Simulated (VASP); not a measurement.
Runs of VASP 6.6.1 on AlRh. It takes space group Pm-3m (No. 221, cubic). Conventional cell: a = 2.977 Å, b = 2.977 Å, c = 2.977 Å, α = 90.00°, β = 90.00°, γ = 90.00°. Rh (site symmetry m-3m) has 8 Al at 2.58 Å as nearest neighbours. Al (site symmetry m-3m) is surrounded by 8 Rh at 2.58 Å. The cell comes from a database or a generator and needn't be the stable form of this composition.

| level | gap on the mesh (eV) | pressure (GPa) | relaxed volume (Å³/atom) |
| --- | --- | --- | --- |
| PBEsol+D3 | none | -0.1 | 12.80 |
| PBEsol+D4 | none | 0.0 | 12.88 |
| PBEsol+rVV10 | none | 0.0 | (a) |
| PBEsol | none | 0.0 | 13.12 |
| PBEsol+D3(BJ) | none | -0.1 | (b) |

Alike in all rows: task relaxation of cell and atoms; potentials or basis VASP PAW PBE potentials, release 64 (Rh_pv, Al); no spin polarisation; cell relaxed; k mesh 9 × 9 × 9; cutoff (eV) 600; smearing fermi-dirac 0.05 eV.

Fill in the values left out.

(a) 13.08; (b) 12.75.

Caveats: the PAW data sets were made with another functional, which shifts forces and pressure a little; pairwise dispersion overbinds metals, which lowers pressure and volume (some runs).

A k mesh can miss the band edges, and the runs leave out spin-orbit coupling on Rh.

A gap of «none» marks a metal or a gap under the smearing width.

Run times: 5 timed runs behind this (inputs of 2 atoms) took 9.6 to 33 s of wall time each (median 9.9 s), on one MPI rank of Intel Xeon 6975P-C (Granite Rapids). For example: PBEsol cell relaxation, 9.6 s; PBEsol+D3 cell relaxation, 9.9 s; PBEsol+D3(BJ) cell relaxation, 9.9 s; PBEsol+D4 cell relaxation, 11 s. The times give a sense of scale, and aren't a controlled comparison. The hosts were shared with other jobs.
